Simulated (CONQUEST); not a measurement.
K:

```
K
1.0
     4.79683    0.00000    0.00000
     0.00000    4.79683    0.00000
     0.00000    0.00000    6.78375
K
2
Direct
  0.00000 0.00000 0.00000
  0.50000 0.50000 0.50000
```

This isn't the form of K at room conditions, which is bcc.

| Item | Value |
| --- | --- |
| Program | CONQUEST 1.3 |
| Task | single point |
| Functional | PBE |
| Potentials or basis | PseudoDojo NC PBE, DZP, grid cutoff 120 Ha |
| k mesh | 6 × 6 × 4 |
| Occupations | fermi-dirac, width 0.05 eV |
| Spin | no spin polarisation |

On this cell: pressure -0.1 GPa; largest force zero by symmetry; band gap on the k mesh none (metal or under the smearing width).

The same run follows on a disturbed copy (atoms of the box moved at random, drawn with an rms of 0.05 Å):

```
K
1.0
     4.79683    0.00000    0.00000
     0.00000    4.79683    0.00000
     0.00000    0.00000    6.78375
K
2
Direct
  0.00581 0.00258 0.99665
  0.50465 0.48950 0.50479
```

Q: What changes?

A: The energy (extrapolated to zero smearing) moves by +0.6 meV/atom; pressure -0.1 GPa; largest force 0.024 eV/Å; band gap on the k mesh none (metal or under the smearing width).

Forces on the atoms (eV/Å):
```
K   -0.006 -0.017  0.016
K   -0.006  0.012 -0.013
```

The forces don't sum to zero, so they hold noise of the program's grid.

Caveats: the basis of atomic orbitals isn't converged, which shifts pressures, moduli and gaps; the box holds several primitive cells, so bands are folded and the points are those of the box's own zone (some runs); the run breaks the cell's symmetry a little (some runs).

Cost: of two timed runs behind this (PBE single point), the shorter needed 35 s of wall time and the longer 39 s, on one thread of Intel Xeon 6975P-C (Granite Rapids). Launch command: `Conquest`. The hosts were shared with other jobs, which can slow a run.
